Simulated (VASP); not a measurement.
Crystal: VIr.

```
Ir V
1.0
     2.76974    0.00000    0.00000
     0.00000    2.76974    0.00000
     0.00000    0.00000    3.65100
Ir V
1 1
Direct
  0.00000 0.00000 0.00000
  0.50000 0.50000 0.50000
```

```yaml
Program: VASP 6.6.1
Task: single point
Functional: PBE
Potentials_or_basis: VASP PAW PBE potentials, release 64 (Ir, V_sv)
Cutoff: 520 eV
k_mesh: 10 × 10 × 7
Occupations: fermi-dirac, width 0.05 eV
Spin: collinear spin, ferromagnetic start
Starting_moments: "[0.6, 2.0] μB"
```

On this cell: pressure -1.9 GPa; largest force under 0.003 eV/Å; net moment 0.00 μB per cell; band gap on the k mesh none (metal or under the smearing width).

The same run follows on a disturbed copy (atoms moved at random, drawn with an rms of 0.05 Å):

```
Ir V
1.0
     2.76974    0.00000    0.00000
     0.00000    2.76974    0.00000
     0.00000    0.00000    3.65100
Ir V
1 1
Direct
  0.98252 0.00359 0.99908
  0.50917 0.49774 0.48496
```

Task: What changes?

Result: The energy (extrapolated to zero smearing) moves by +10.8 meV/atom; pressure -1.2 GPa; largest force 0.504 eV/Å; net moment 0.00 μB per cell; band gap on the k mesh none (metal or under the smearing width).

Forces in eV/Å, atoms in the order of the input:
```
Ir   0.293 -0.066 -0.404
V   -0.293  0.066  0.404
```

Stress tensor (GPa, compression positive):
```
-1.80 -0.01 -0.77
-0.01 -1.67  0.17
-0.77  0.17 -0.04
```

Of two timed runs behind this (PBE single point; inputs of 2 atoms), the shorter took 67 s of wall time and the longer 4.4 min, on one MPI rank of Intel Xeon Platinum 8488C (Sapphire Rapids). Launch command: `mpirun -np 1 vasp_std > vasp.out`. The hosts were shared, so the times are rough.
